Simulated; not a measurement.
**Polymorphs of Bi3Te2S**

Level of theory: DFT PBE, scalar-relativistic, plane waves, PAW. All cells share a 420 eV cutoff and Γ-centred k meshes spaced at most 0.3 Å⁻¹ (0.19 for metals, 2π included).

These are static lattice energies at zero pressure. The comparison covers the computed candidates alone. The k mesh leaves about 4 meV/atom of noise in metals. No dispersion correction is applied, so the spacing between layers, chains or molecules is poorly fixed, and with it the volume and density (Bi3Te2S P-3m1). Spin–orbit coupling is left out. No run is spin-polarised.

```json
{"#": "1", "started from": "database cell", "space group": "P-3m1 (No. 164)", "atoms": "12", "V (Å³/atom)": "34.7", "ΔE (meV/atom)": "0", "gap on mesh (eV)": "0.10"}
{"#": "2", "started from": "sites of a reported ScCo3B2 cell", "space group": "P6/mmm (No. 191)", "atoms": "6", "V (Å³/atom)": "35.3", "ΔE (meV/atom)": "700", "gap on mesh (eV)": "0.00"}
```

The lowest structure: Space group P-3m1 (No. 164), trigonal, a = 4.362 Å, c = 25.243 Å. Around Bi on Wyckoff site c (2 atoms of the primitive cell) lie 3 S at 2.80 Å and 3 Te at 3.29 Å; around Bi on Wyckoff site d (2 atoms of the primitive cell) lie 6 Te at 3.09–3.26 Å; Bi on Wyckoff site d (2 atoms of the primitive cell) has 3 Bi at 3.05 Å; around Te on Wyckoff site d (2 atoms of the primitive cell) lie 6 Bi at 3.26–3.29 Å; around Te on Wyckoff site c (2 atoms of the primitive cell) lie 3 Bi at 3.09 Å. Its energy against the elements is -0.197 eV/atom. The zero of energy is the lowest elemental structures computed at the same level; no fitted shifts are applied.

```
Bi Te S
1.0
     4.36181    0.00000    0.00000
    -2.18090    3.77743    0.00000
     0.00000    0.00000   25.24342
Bi Te S
6 4 2
Direct
  0.00000 0.00000 0.88192
  0.00000 0.00000 0.11808
  0.66667 0.33333 0.71590
  0.33333 0.66667 0.28410
  0.33333 0.66667 0.53416
  0.66667 0.33333 0.46584
  0.33333 0.66667 0.79807
  0.66667 0.33333 0.20193
  0.00000 0.00000 0.64506
  0.00000 0.00000 0.35494
  0.66667 0.33333 0.93027
  0.33333 0.66667 0.06972
```

The second: Space group P6/mmm (No. 191), hexagonal, a = 7.128 Å, c = 4.813 Å. Bi is coordinated by 4 Te at 3.17 Å and 4 Bi at 3.56 Å; Te is coordinated by 6 Bi at 3.17 Å; S has 6 Te at 4.12 Å and 12 Bi at 4.30 Å (next S at 4.81 Å).

Run times: 9 of the runs behind this (inputs of 2 to 32 atoms) needed 10 s to 16 min of wall time each (median 1.8 min), on 1 to 10 threads of various Arm Neoverse and Intel Xeon processors (where recorded). Launch command of the longest: `dft run input.yaml --threads 1 --pin off --max-ram 2560MiB --backend cpu --events-out ev --progress --plain --runs-dir out`. Some hosts were shared, and the program was a development build.
